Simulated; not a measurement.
**TlF: gradients before and after relaxing the atoms**

Start: a COD entry.

```
Tl F
1.0
     3.78283    0.00000    0.00000
     0.00000    3.78283    0.00000
     0.00000    0.00000    6.12312
Tl F
2 2
Direct
  0.50000 0.00000 0.25390
  0.00000 0.50000 0.74610
  0.50000 0.00000 0.85740
  0.00000 0.50000 0.14260
```

Atom numbers follow the list; atoms alike are taken as one site, whose name carries the number of the first.

The numbers come from a DFT calculation (r2SCAN, plane waves and PAW, scalar-relativistic, 500 eV cutoff, Γ-centred 9×9×6 k-points, Fermi–Dirac smearing 0.01 eV).

The largest force at the start is 0.064 eV/Å. Relaxing the ions at fixed cell moves them by 0.009 Å at most (atom 1, Tl) and 0.007 Å rms.

```csv
site,atom,moved (Å),first shell before,first shell after,V_zz before (10²¹ V/m²),η before
Tl,1,0.009,5 F at 2.43–2.76 Å,5 F at 2.42–2.76 Å,-15.49,0.00
F,3,0.003,5 Tl at 2.43–2.76 Å,5 Tl at 2.42–2.76 Å,0.85,0.00
```

(1) How do the gradients change?

Results:

(1) 

```json
{"site": "Tl", "atom": "1", "V_zz after": "-15.62", "η after": "0.00", "change of V_zz": "-0.13"}
{"site": "F", "atom": "3", "V_zz after": "0.84", "η after": "0.00", "change of V_zz": "-0.01"}
```

The largest change of V_zz is on Tl, from -15.49 to -15.62. In per cent, |V_zz| changes by +1 on Tl, -1 on F (all sites that start above 0.5).

Spin–orbit coupling is left out, which by the program's warning shifts gradients at and beside Tl by some per cent, and by up to a factor of two.

Time and hardware: of two timed runs behind this (inputs of 4 atoms), the shorter needed 22 s of wall time and the longer 65 s, on one thread of Arm Neoverse V2. Launch command: `dft run input.yaml --threads 1 --pin off --max-ram 3072MiB --backend cpu --events-out ev --progress --plain --runs-dir out`. The hosts were shared with other jobs. The program was a development build.
